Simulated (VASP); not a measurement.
EuO (base): single point with PBE

**What was measured.**

A printed reference work, monograph reports, for a bulk crystal of EuO at 300 K: band gap 1.115 eV (optical).

The system is EuO (base).

```xyz
2
Lattice="0.0000 2.5306 2.5306 2.5306 0.0000 2.5306 2.5306 2.5306 0.0000" Properties=species:S:1:pos:R:3 pbc="T T T"
Eu    0.0000    0.0000    0.0000
O     2.5306    2.5306    2.5306
```

- Program: VASP 6.6.1
- Task: single point
- Functional: PBE
- Potentials or basis: VASP PAW PBE potentials, release 64 (Eu, O)
- Cutoff: 600 eV
- k mesh: 14 × 14 × 14
- Occupations: gaussian, width 0.1 eV
- Spin: collinear spin, ferromagnetic start
- Starting moments: [7.28, 0.0] μB

The pressure is -0.2 GPa, the net moment is 6.94 μB per cell and the site moments are Eu +6.57; O -0.10 μB. The valence electrons inside the program's atomic spheres are Eu 14.83; O 4.96.

Levels at points of the mesh, in eV from the Fermi level:
Spin up:
```csv
k point,band 12,band 13,band 14,band 15,band 16,band 17,band 18,band 19
"(0.00, 0.00, 0.00)",-0.27,-0.20,0.07,0.07,0.07,1.60,1.60,1.60
"(0.50, 0.00, 0.00)",-0.31,-0.31,-0.29,-0.26,2.31,4.50,4.50,5.02
"(0.50, 0.50, 0.00)",-0.40,-0.40,-0.32,-0.05,-0.05,3.64,5.91,6.85
```
Spin down:
| k point | band 4 | band 5 | band 6 | band 7 | band 8 | band 9 | band 10 | band 11 | band 12 | band 13 |
| --- | --- | --- | --- | --- | --- | --- | --- | --- | --- | --- |
| (0.00, 0.00, 0.00) | -17.57 | -17.57 | -3.93 | -3.93 | -3.93 | 0.90 | 2.71 | 2.71 | 2.71 | 3.60 |
| (0.50, 0.00, 0.00) | -17.67 | -16.31 | -5.99 | -5.07 | -5.07 | 3.14 | 3.65 | 4.09 | 4.09 | 4.50 |
| (0.50, 0.50, 0.00) | -18.05 | -18.05 | -3.86 | -3.83 | -3.83 | -0.38 | 4.13 | 4.22 | 4.35 | 4.35 |

It took 4.3 min on 1 thread of Intel(R) Xeon(R) Platinum 8259CL CPU @ 2.50GHz (Skylake/Cascade Lake) (shared host), peak memory 0.31 GiB.

Against the measured gap of EuO, 1.115 eV (optical; 300 K; a printed reference work, monograph), the calculated 0.00 eV is off by -1.11 eV. So large a miss can be the level of theory's own, or it may mean another phase, state or a wrong row. Spin-orbit coupling on Eu is left out. The value is that of PBE on a finite k mesh, which can miss the band edges, without temperature or zero-point motion. Semilocal functionals fall short of measured gaps as a rule. The run's magnetic order (collinear spin, ferromagnetic start) needn't be the measured crystal's.

Caveat: spin-orbit coupling is left out, which moves the levels of the heavy elements; a cell with one magnetic atom can't hold antiferromagnetic order, which such compounds often take; without U or exact exchange the f levels are misplaced, which can close gaps and shift moments and volumes. The state reached can hang on the start; a lower one may exist.
